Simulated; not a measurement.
A run of the program is set up as follows.

File input.yaml:

```yaml
crystal:
  lattice:
    - [0.0, 3.095, 3.095]
    - [3.095, 0.0, 3.095]
    - [3.095, 3.095, 0.0]
  atoms:
    - { symbol: Sb, position: [0.0, 0.0, 0.0] }
    - { symbol: "Y", position: [0.5, 0.5, 0.5] }
hamiltonian:
  xc: lda
  pseudopotentials: { kind: paw_fr }
magnetization:
  noncollinear: true
  spin_orbit: true
kpoints:
  mp_grid: { grid: [6, 6, 6] }
  band_path:
    path:
      - [[0.0, 0.0, 0.0], [0.5, 0.0, 0.5], [0.5, 0.25, 0.75], [0.375, 0.375, 0.75], [0.0, 0.0, 0.0], [0.5, 0.5, 0.5], [0.625, 0.25, 0.625], [0.5, 0.25, 0.75], [0.5, 0.5, 0.5], [0.375, 0.375, 0.75]]
      - [[0.625, 0.25, 0.625], [0.5, 0.0, 0.5]]
    npoints: 14
scf:
  occupations: { method: fermi_dirac, width: 0.05 }
  n_extra_bands: 6
output:
  forces: true
  stress: true
  eigenvalues: true
  fatbands: false
  write_density: true
  write_potential: true
  elf: true
  volumetric_format: npy
```

Potentials or basis: built-in PAW.

Command:

```sh
$ dft run input.yaml --threads 2 --pin off --max-ram 5632MiB --backend cpu --events-out ev --progress --plain --runs-dir out
```

Question: Predict the pressure.

Answer: -4.0 GPa.

Question: Predict the band gap on the k mesh.

Answer: None (metal or under the smearing width).

Levels at the corners of the path, in eV from the Fermi level:
```tsv
point	band 24	band 25	band 26	band 27	band 28	band 29
Γ	1.11	1.11	1.11	1.15	1.15	1.15
X	-0.85	-0.39	-0.39	-0.33	-0.33	2.62
W	-2.19	-2.03	-2.03	2.34	2.34	2.45
K	-2.44	-1.20	-1.20	1.13	1.13	3.17
Γ	1.11	1.11	1.11	1.15	1.15	1.15
L	-1.81	-1.54	-1.54	2.92	2.92	2.95
U	-2.44	-1.20	-1.20	1.13	1.13	3.17
W	-2.19	-2.03	-2.03	2.34	2.34	2.45
L	-1.81	-1.54	-1.54	2.92	2.92	2.95
K	-2.44	-1.20	-1.20	1.13	1.13	3.17
U	-2.44	-1.20	-1.20	1.13	1.13	3.17
X	-0.85	-0.39	-0.39	-0.33	-0.33	2.62
```

Caveat: the PAW data sets come from PBE, with cores solved anew for the run's functional, which leaves a small shift of forces and pressure.

Time and hardware: a run of the LDA band structure with spin-orbit coupling behind this (2 atoms in its input) took 17 s of wall time on 2 threads of Arm Neoverse V2, with a peak memory of 0.57 GiB. The host was shared, and the program was a development build.
